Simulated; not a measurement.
## TiSe2 under changes of volume

One of the cells (21.671 Å³/atom); the others are scaled copies at fixed shape and fractional positions:

```
CELL_PARAMETERS angstrom
3.53600 0.00000 0.00000
-1.76800 3.06227 0.00000
0.00000 0.00000 6.00400
ATOMIC_POSITIONS crystal
Se 0.66667 0.33333 0.74480
Se 0.33333 0.66667 0.25520
Ti 0.00000 0.00000 0.00000
```

```yaml
Program: an electronic-structure code
Functional: revPBE
Dispersion: D4
Potentials_or_basis: built-in PAW
Cutoff: "420 eV (not typed: the program's choice for these potentials)"
k_mesh: 9 × 9 × 5
Occupations: fermi-dirac, width 0.05 eV
Spin: no spin polarisation
```

```tsv
volume (Å³/atom)	energy over the lowest point (meV/atom)	pressure (GPa)	largest force (eV/Å)
20.371	?	?	?
20.804	3.68	2.3	0.557
21.237	0.00	0.5	0.331
21.671	1.16	-1.2	0.120
22.104	6.66	-2.8	0.076
22.538	16.07	-4.1	0.258
22.971	29.00	-5.4	0.428
```

What does the run at 20.371 Å³/atom give?

Energy over the lowest point 12.72 meV/atom; pressure 4.4 GPa; largest force 0.800 eV/Å.

Worked out: A Birch-Murnaghan fit of order 3 (a polynomial in V^(-2/3)) to the other rows has its minimum at 21.34 Å³/atom with B0 = V·E''(V) = 86 GPa and B' = 4.2 at fixed shape and positions, which overstates the stiffness. It gives 12.71 meV/atom at 20.371 Å³/atom, against the run's 12.72, and -dE/dV = 4.4 GPa, against 4.4.

Energies are extrapolated to zero smearing.

Caveats: the PAW data sets come from PBE, with cores solved anew for the run's functional, which leaves a small shift of forces and pressure.

Cost: 7 timed runs behind this (revPBE+D4 single point; inputs of 3 atoms) took 2.1 to 3.2 s of wall time each (median 2.5 s), on 2 threads of Arm Neoverse V1. Launch command: `dft run input.yaml --threads 2 --pin off --max-ram 5120MiB --backend cpu --events-out ev --progress --plain --runs-dir out`. The hosts were shared with other jobs. The program was a development build.
